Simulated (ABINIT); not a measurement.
# Te2Pd (Merenskyite) (P-3m1) in ABINIT: settings compared

Aim: see how the results for Te2Pd (Merenskyite) move with the level of theory and the settings. Levels: RPBE, BLYP. Tasks: single point.

All numbers are computed with ABINIT 10.8.3 (patched build); they aren't measurements. Logs are shortened: lines on timing, memory, paths and dates and some standing lists are left out, and cuts for length are marked. The log counts tension as positive stress, the text compression.

**1. The structure**

It takes space group P-3m1 (No. 164, trigonal). The conventional cell has a = 4.037 Å, b = 4.037 Å, c = 5.126 Å, α = 90.00°, β = 90.00°, γ = 120.00°. Te (site symmetry 3m) is surrounded by 3 Pd at 2.66 Å. Around Pd (site symmetry -3m) lie 6 Te at 2.66 Å.

**2. Single point, RPBE**

Input file run.abi:

```
# Pseudopotentials
pp_dirpath "./"
pseudos "Te.GGA_PBE-JTH.xml, Pd.GGA_PBE-JTH.xml"

# Structure
acell 3*1.0 Angstrom
rprim
     4.0365000000     0.0000000000     0.0000000000
    -2.0182500000     3.4957115424     0.0000000000
     0.0000000000     0.0000000000     5.1262000000
ntypat 2
znucl 52 46
natom 3
typat 1 1 2
xcart
     3.8139397514     2.2019791417     7.2653355450
    -0.0000000004     4.4039582841     2.4217785150
     0.0000000000     0.0000000000     0.0000000000

# Plane-wave basis
ecut 26.0
pawecutdg 48.0
pawxcdev 0

# k points
kptopt 1
ngkpt 8 8 5
nshiftk 1
shiftk 0.0 0.0 0.0

# Exchange and correlation
ixc 15

# Bands and occupations
nband 19
occopt 3
tsmear 0.05 eV

# SCF cycle
nstep 100
tolvrs 1.0e-9

# Output
iomode 3
prtwf 0
prteig 0
prtebands 0
enunit 1
prtden 1
prtvha 1
prtvclmb 1
prtpot 1
```

Potentials or basis: JTH PAW PBE v2.0.

Started as:

```sh
> abinit run.abi > log 2>&1
```

run.abo:

```text
.Version 10.8.3 of ABINIT
 Symmetries : space group P-3 m 1 (#164); Bravais hP (primitive hexag.)
================================================================================
 Values of the parameters that define the memory need of the present run
     intxc =       0    ionmov =       0      iscf =      17    lmnmax =      18
     lnmax =       6     mgfft =      48  mpssoang =       3    mqgrid =    3022
     natom =       3  nloc_mem =       2    nspden =       1   nspinor =       1
    nsppol =       1      nsym =      12    n1xccc =       1    ntypat =       2
    occopt =       3   xclevel =       2
       mpw =        3116          nfft =       62208          nkpt =          40
 PAW method is used; the additional fine FFT grid is defined by:
   mgfftf=        64    nfftf =    147456
================================================================================
================================================================================

--------------------------------------------------------------------------------
------------- Echo of variables that govern the present computation ------------
--------------------------------------------------------------------------------
 -outvars: echo values of preprocessed input variables --------
            acell      1.8897261259E+00  1.8897261259E+00  1.8897261259E+00 Bohr
              amu      1.27600000E+02  1.06420000E+02
             ecut      2.60000000E+01 Hartree
           enunit           1
              ixc          15
         kptrlatt        8    0    0      0    8    0      0    0    5
          kptrlen      4.84355703E+01
            natom           3
            nband          19
            ngfft          36      36      48
          ngfftdg          48      48      64
             nkpt          40
            nstep         100
             nsym          12
           ntypat           2
           occopt           3
        pawecutdg      4.80000000E+01 Hartree
         pawxcdev           0
        prtebands           0
           prteig           0
           prtpot           1
         prtvclmb           1
           prtvha           1
            prtwf           0
            rprim      4.0365000000E+00  0.0000000000E+00  0.0000000000E+00
                      -2.0182500000E+00  3.4957115424E+00  0.0000000000E+00
                       0.0000000000E+00  0.0000000000E+00  5.1262000000E+00
          spgroup         164
           tolvrs      1.00000000E-09
           tsmear      1.83746611E-03 Hartree
            typat      1  1  2
           useylm           1
           xangst      2.0182500000E+00  1.1652371808E+00  3.8446499991E+00
                      -7.4690253982E-17  2.3304743616E+00  1.2815500009E+00
                       0.0000000000E+00  0.0000000000E+00  0.0000000000E+00
            xcart      3.8139397536E+00  2.2019791434E+00  7.2653355483E+00
                      -1.4114412430E-16  4.4039582869E+00  2.4217785183E+00
                       0.0000000000E+00  0.0000000000E+00  0.0000000000E+00
             xred      6.6666666667E-01  3.3333333333E-01  7.4999999983E-01
                       3.3333333333E-01  6.6666666667E-01  2.5000000017E-01
                       0.0000000000E+00  0.0000000000E+00  0.0000000000E+00
            znucl       52.00000   46.00000

================================================================================

 chkinp: Checking input parameters for consistency.

================================================================================
== DATASET  1 ==================================================================

--- !DatasetInfo
iteration_state: {dtset: 1, }
dimensions: {natom: 3, nkpt: 40, mband: 19, nsppol: 1, nspinor: 1, nspden: 1, mpw: 3116, }
cutoff_energies: {ecut:  26.0, pawecutdg:  48.0, }
electrons: {nelect:   3.00000000E+01, charge:   0.00000000E+00, occopt:   3.00000000E+00, tsmear:   1.83746611E-03, }
meta: {optdriver: 0, ionmov: 0, optcell: 0, iscf: 17, paral_kgb: 0, }
...

 Exchange-correlation functional for the present dataset will be:
  GGA: RPBE functional - ixc=15
  Hammer, L. B. Hansen, and J. K. Norskov, PRB 59, 7413 (1999)

 Real(R)+Recip(G) space primitive vectors, cartesian coordinates (Bohr,Bohr^-1):
 R(1)=  7.6278795  0.0000000  0.0000000  G(1)=  0.1310980  0.0756895  0.0000000
 R(2)= -3.8139398  6.6059374  0.0000000  G(2)=  0.0000000  0.1513790  0.0000000
 R(3)=  0.0000000  0.0000000  9.6871141  G(3)=  0.0000000  0.0000000  0.1032299
 Unit cell volume ucvol=  4.8812685E+02 bohr^3
 Angles (23,13,12)=  9.00000000E+01  9.00000000E+01  1.20000000E+02 degrees

 Coarse grid specifications (used for wave-functions):

 getcut: wavevector=  0.0000  0.0000  0.0000  ngfft=  36  36  48
         ecut(hartree)=     26.000   => boxcut(ratio)=   2.05611
[... 69 lines left out ...]
comment   : Summary of ground state results
lattice_vectors:
- [  7.6278795,   0.0000000,   0.0000000, ]
- [ -3.8139398,   6.6059374,   0.0000000, ]
- [  0.0000000,   0.0000000,   9.6871141, ]
lattice_lengths: [   7.62788,    7.62788,    9.68711, ]
lattice_angles: [ 90.000,  90.000, 120.000, ] # degrees, (23, 13, 12)
lattice_volume:   4.8812685E+02
convergence: {deltae: -1.941E-11, res2:  6.731E-10, residm:  2.768E-06, diffor: null, }
etotal    :  -1.45302403E+02
entropy   :   0.00000000E+00
fermie    :  -1.17565410E-01
cartesian_stress_tensor: # hartree/bohr^3
- [ -3.55568706E-04,   0.00000000E+00,   0.00000000E+00, ]
- [  0.00000000E+00,  -3.55568706E-04,   0.00000000E+00, ]
- [  0.00000000E+00,   0.00000000E+00,  -2.82952585E-04, ]
pressure_GPa:   9.7490E+00
xred      :
- [  6.6667E-01,   3.3333E-01,   7.5000E-01, Te]
- [  3.3333E-01,   6.6667E-01,   2.5000E-01, Te]
- [  0.0000E+00,   0.0000E+00,   0.0000E+00, Pd]
cartesian_forces: # hartree/bohr
- [  1.41200197E-28,   1.63043944E-28,  -2.24876939E-02, ]
- [ -1.41200197E-28,  -3.26087887E-28,   2.24876939E-02, ]
- [ -0.00000000E+00,   1.63043944E-28,  -0.00000000E+00, ]
force_length_stats: {min:   1.63043944E-28, max:   2.24876939E-02, mean:   1.49917959E-02, }
...

 Integrated electronic density in atomic spheres:
 ------------------------------------------------
 Atom  Sphere_radius  Integrated_density
    1        2.31107          3.08928492
    2        2.31107          3.08928492
    3        2.51165         17.06673003

================================================================================

 ----iterations are completed or convergence reached----

 Mean square residual over all n,k,spin=   64.876E-10; max=  27.684E-07
 reduced coordinates (array xred) for    3 atoms
       0.666666666667      0.333333333333      0.749999999829
       0.333333333333      0.666666666667      0.250000000171
       0.000000000000      0.000000000000      0.000000000000
 rms dE/dt=  1.0269E-01; max dE/dt=  2.1784E-01; dE/dt below (all hartree)
    1      -0.000000000000      0.000000000000      0.217840855906
    2       0.000000000000      0.000000000000     -0.217840855906
    3       0.000000000000      0.000000000000      0.000000000000

 cartesian coordinates (angstrom) at end:
    1      2.01825000000000     1.16523718080000     3.84464999912309
    2     -0.00000000000000     2.33047436160000     1.28155000087691
    3      0.00000000000000     0.00000000000000     0.00000000000000

 cartesian forces (hartree/bohr) at end:
    1      0.00000000000000     0.00000000000000    -0.02248769390008
    2     -0.00000000000000    -0.00000000000000     0.02248769390008
    3     -0.00000000000000     0.00000000000000    -0.00000000000000
 frms,max,avg= 1.0600801E-02 2.2487694E-02   0.000E+00  0.000E+00  0.000E+00 h/b

 cartesian forces (eV/Angstrom) at end:
    1      0.00000000000000     0.00000000000000    -1.15636371390119
    2     -0.00000000000000    -0.00000000000000     1.15636371390119
    3     -0.00000000000000     0.00000000000000    -0.00000000000000
 frms,max,avg= 5.4511508E-01 1.1563637E+00   0.000E+00  0.000E+00  0.000E+00 e/A
 length scales=  1.889726125908  1.889726125908  1.889726125908 bohr
              =  1.000000000000  1.000000000000  1.000000000000 angstroms
 Fermi (or HOMO) energy (eV) =  -3.19912   Average Vxc (eV)= -10.35647
 Eigenvalues (   eV  ) for nkpt=  40  k points:
 kpt#   1, nband= 19, wtk=  0.00313, kpt=  0.0000  0.0000  0.0000 (reduced coord)
 -88.64070  -54.43361  -54.43361  -54.29481  -16.95850  -13.53782   -9.48302   -8.71500
  -8.71500   -6.89848   -6.89848   -5.62162   -3.45073   -3.45073   -2.40088   -2.40088
  -1.47845   -0.17964    2.13232
 prteigrs : prtvol=0 or 1, do not print more k-points.

--- !EnergyTerms
iteration_state     : {dtset: 1, }
comment             : Components of total free energy in Hartree
kinetic             :  1.80723240337202E+01
hartree             :  3.99102563181153E+01
xc                  : -1.24983339669098E+01
Ewald energy        : -8.60764963200479E+01
psp_core            :  1.63399254020210E+01
local_psp           : -1.09038350503506E+02
PAW spherical_terms : -1.20111945237158E+01
internal            : -1.45301869560323E+02
'-kT*entropy'       : -5.51130411079703E-04
total_energy        : -1.45302420690734E+02
total_energy_eV     : -3.95388029189160E+03
...

--- !EnergyTermsDC
iteration_state     : {dtset: 1, }
comment             : '"Double-counting" decomposition of free energy'
band_energy         : -2.52453251168922E+01
Ewald energy        : -8.60764963200479E+01
psp_core            :  1.63399254020210E+01
xc_dc               : -4.13633766517490E+01
PAW spherical_terms : -8.95657960052311E+00
internal            : -1.45301852287191E+02
'-kT*entropy'       : -5.51130411079703E-04
total_energy_dc     : -1.45302403417602E+02
total_energy_dc_eV  : -3.95387982186573E+03
...

--- !EnergyTermsWithPAWCore
iteration_state     : {dtset: 1, }
comment             : 'Components of total free energy, including PAW core contributions'
Total energy        : -1.86361779968093E+04
Total energy DC     : -1.86361779795361E+04
Total energy (eV)   : -5.07116237620029E+05
Total energy DC (eV): -5.07116237150003E+05
...

 Cartesian components of stress tensor (hartree/bohr^3)
  sigma(1 1)= -3.55568706E-04  sigma(3 2)=  0.00000000E+00
  sigma(2 2)= -3.55568706E-04  sigma(3 1)=  0.00000000E+00
  sigma(3 3)= -2.82952585E-04  sigma(2 1)=  0.00000000E+00

-Cartesian components of stress tensor (GPa)         [Pressure=  9.7490E+00 GPa]
- sigma(1 1)= -1.04611925E+01  sigma(3 2)=  0.00000000E+00
- sigma(2 2)= -1.04611925E+01  sigma(3 1)=  0.00000000E+00
- sigma(3 3)= -8.32475245E+00  sigma(2 1)=  0.00000000E+00

== END DATASET(S) ==============================================================
================================================================================

 -outvars: echo values of variables after computation  --------
            acell      1.8897261259E+00  1.8897261259E+00  1.8897261259E+00 Bohr
           etotal     -1.4530240342E+02
            fcart      1.4120019702E-28  1.6304394352E-28 -2.2487693900E-02
                      -1.4120019702E-28 -3.2608788703E-28  2.2487693900E-02
                      -0.0000000000E+00  1.6304394352E-28 -0.0000000000E+00
            rprim      4.0365000000E+00  0.0000000000E+00  0.0000000000E+00
                      -2.0182500000E+00  3.4957115424E+00  0.0000000000E+00
                       0.0000000000E+00  0.0000000000E+00  5.1262000000E+00
           strten     -3.5556870601E-04 -3.5556870647E-04 -2.8295258461E-04
                       0.0000000000E+00  0.0000000000E+00  0.0000000000E+00
           xangst      2.0182500000E+00  1.1652371808E+00  3.8446499991E+00
                      -7.4690253982E-17  2.3304743616E+00  1.2815500009E+00
                       0.0000000000E+00  0.0000000000E+00  0.0000000000E+00
             xred      6.6666666667E-01  3.3333333333E-01  7.4999999983E-01
                       3.3333333333E-01  6.6666666667E-01  2.5000000017E-01
                       0.0000000000E+00  0.0000000000E+00  0.0000000000E+00
 Calculation completed.
```

Wall time 94 s (1 thread of Intel Xeon 6975P-C (Granite Rapids), shared host); peak memory 0.21 GiB.

Results:

* Free energy: -3953.8798 eV
* Pressure: 9.7 GPa
* Largest force: 1.156 eV/Å
* Band gap on the k mesh: none (metal or under the smearing width)
* Valence electrons inside the program's atomic spheres: Te 3.09; Pd 17.07

Forces in eV/Å, atoms in the order of the input:
```
Te   0.000  0.000 -1.156
Te   0.000  0.000  1.156
Pd   0.000  0.000  0.000
```

Stress tensor (GPa, compression positive):
```
10.46  0.00  0.00
 0.00 10.46  0.00
 0.00  0.00  8.32
```

Levels at points of the mesh, in eV from the Fermi level:
| k point | band 12 | band 13 | band 14 | band 15 | band 16 | band 17 | band 18 | band 19 |
| --- | --- | --- | --- | --- | --- | --- | --- | --- |
| (0.00, 0.00, 0.00) | -2.42 | -0.25 | -0.25 | 0.80 | 0.80 | 1.72 | 3.02 | 5.33 |
| (0.50, 0.00, 0.00) | -3.39 | -3.28 | -3.00 | -2.52 | 0.12 | 2.34 | 3.75 | 5.96 |

Caveat: the PAW data sets were made with another functional, which shifts forces and pressure a little; the cell's inner coordinates are idealised or old, which leaves forces on the atoms. Spin-orbit coupling is left out, which matters for the levels of Te.

**3. Single point, BLYP**

Changes to run.abi since step 2:

```diff
@@ -31,3 +31,3 @@
 # Exchange and correlation
-ixc 15
+ixc -106131
```

Potentials or basis: JTH PAW PBE v2.0.

Started as:

```sh
> abinit run.abi > log 2>&1
```

Run time: 1.8 min. Hardware: 1 thread of Intel Xeon 6975P-C (Granite Rapids), shared host; peak memory 0.21 GiB.

Results (log left out):

* Free energy: -3955.7371 eV
* Pressure: 14.2 GPa
* Largest force: 1.411 eV/Å
* Band gap on the k mesh: none (metal or under the smearing width)
* Valence electrons inside the program's atomic spheres: Te 3.14; Pd 17.09

Forces in eV/Å, atoms in the order of the input:
```
Te   0.000  0.000 -1.411
Te   0.000  0.000  1.411
Pd   0.000  0.000  0.000
```

Stress tensor (GPa, compression positive):
```
14.86  0.00  0.00
 0.00 14.86  0.00
 0.00  0.00 12.82
```

Levels at points of the mesh, in eV from the Fermi level:
```
           k point  band 13  band 14  band 15  band 16  band 17  band 18
(0.00, 0.00, 0.00)    -0.27    -0.27     0.78     0.78     1.67     3.26
(0.50, 0.00, 0.00)    -3.23    -2.96    -2.54     0.12     2.28     3.94
```

Caveat: the PAW data sets were made with another functional, which shifts forces and pressure a little; the cell's inner coordinates are idealised or old, which leaves forces on the atoms. The run has no spin-orbit coupling, so splittings on Te are missing.
